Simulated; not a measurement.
## InBi

Level of theory: DFT, PBE, scalar-relativistic, no spin polarisation; plane waves to 420 eV with PAW datasets, Γ-centred 8×8×8 mesh, 0.05 eV Gaussian smearing; PAW files: the program's generated set soft_2.

Space group P4/nmm:1 (No. 129). a = 4.983 Å, b = 4.983 Å, c = 5.018 Å, α = 90.00°, β = 90.00°, γ = 90.00°
```tsv
atom	site	symmetry	x	y	z
In	2a	-4m2	0.0000	0.0000	0.0000
Bi	2c	4mm	0.0000	0.5000	0.3935
```

The chain of runs began from a cell as deposited in COD, expanded in volume. Of that entry: the entry's cell lengths or inner coordinates differ somewhat from later room-temperature determinations.

Question: Which orbitals carry the states at the Fermi level, and how many states are there?

Answer: Within 0.1 eV of it: Bi 6p 57 %, In 5p 25 %, In 5s 14 % (shares among the projected shells). The Fermi level sits on a steep edge: the density of states is 1.1, 0.6 and 0.6 states/eV per cell at −0.1, 0 and +0.1 eV.

Density of states (tetrahedra, averaged over 0.4 eV; states/eV per cell of 4 atoms; energy in eV from the Fermi level):

| E (eV) | DOS |
| --- | --- |
| -6.45 | 0.00 |
| -6.05 | 1.06 |
| -5.65 | 1.90 |
| -5.25 | 2.76 |
| -4.85 | 2.23 |
| -4.45 | 0.96 |
| -4.05 | 0.51 |
| -3.65 | 0.74 |
| -3.25 | 1.04 |
| -2.85 | 1.65 |
| -2.45 | 2.54 |
| -2.05 | 2.57 |
| -1.65 | 2.99 |
| -1.25 | 2.62 |
| -0.85 | 2.49 |
| -0.45 | 3.08 |
| -0.05 | 1.07 |
| 0.35 | 1.28 |
| 0.75 | 2.05 |
| 1.15 | 1.82 |
| 1.55 | 2.59 |
| 1.95 | 2.00 |
| 2.35 | 3.01 |
| 2.75 | 3.34 |
| 3.15 | 2.89 |
| 3.55 | 3.12 |
| 3.95 | 3.10 |

No spin–orbit coupling, a notable omission for heavy elements. The relaxed cell is 4 % larger in volume than the cell of this structure in the Crystallography Open Database (29.88 Å³/atom, 1963).

The PBE single point behind this (4 atoms in its input) needed 17 s (wall time) on 4 threads of Intel Xeon 6975P-C (Granite Rapids), with a peak memory of 0.94 GiB. Launch command: `dft run input.yaml --threads 4 --pin off --max-ram 7168MiB --backend cpu --events-out ev --progress --plain --runs-dir out`. The host was shared, and the program was a development build.
